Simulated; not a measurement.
CsNbN2 (Fd-3m) from a database of computed structures, relaxed with r2SCAN: it is cubic, Fd-3m (No. 227); a = 8.894 Å in the conventional setting, 21.99 Å³ an atom. Cs has 12 N at 3.69 Å and 4 Cs at 3.85 Å and 4 Nb at 3.85 Å; Nb has 4 N at 1.93 Å and 4 Cs at 3.85 Å; N has 2 Nb at 1.93 Å and 6 Cs at 3.69 Å. The primitive cell holds 8 atoms in 175.90 Å³. (Simulation; spin polarisation is off.)

Computed values: HSE06 (4×4×4) gives a least gap of 2.57 eV, with the direct gap within 0.05 eV of it. r2SCAN's ε∞ is 6.56.

What is the density?
The cell holds 2 Cs, 2 Nb, 4 N: M = 2×132.905 + 2×92.906 + 4×14.007 = 507.65 u in V = 175.90 Å³. ρ = 1.66054 × M/V = 1.66054 × 507.65/175.90 = 4.792 g/cm³, for the static r2SCAN lattice.

At what wavelength does absorption set in by HSE06, excitons left aside?
λ = 1239.84 eV nm/E: 482 nm for the least gap. The direct edge lies in the visible range.

What refractive index and reflectivity at normal incidence follow, below the gap and above the phonons?
n = √6.56 = 2.561; R = ((n − 1)/(n + 1))² = (1.561/3.561)² = 19.2 % a face.

Spin-orbit coupling is left out.

The meshes of the hybrids are coarse, so their gaps aren't converged to the digits shown.

Run times: 5 timed runs behind this (inputs of 8 atoms) needed 3 s to 2.1 min of wall time each (median 8.3 s), on 4 threads of Arm Neoverse V1. For example: r2SCAN relaxation, 8.3 s; HSE06 single point, 2.1 min. The times give a sense of scale, and aren't a controlled comparison. The hosts were shared, and the program was a development build.
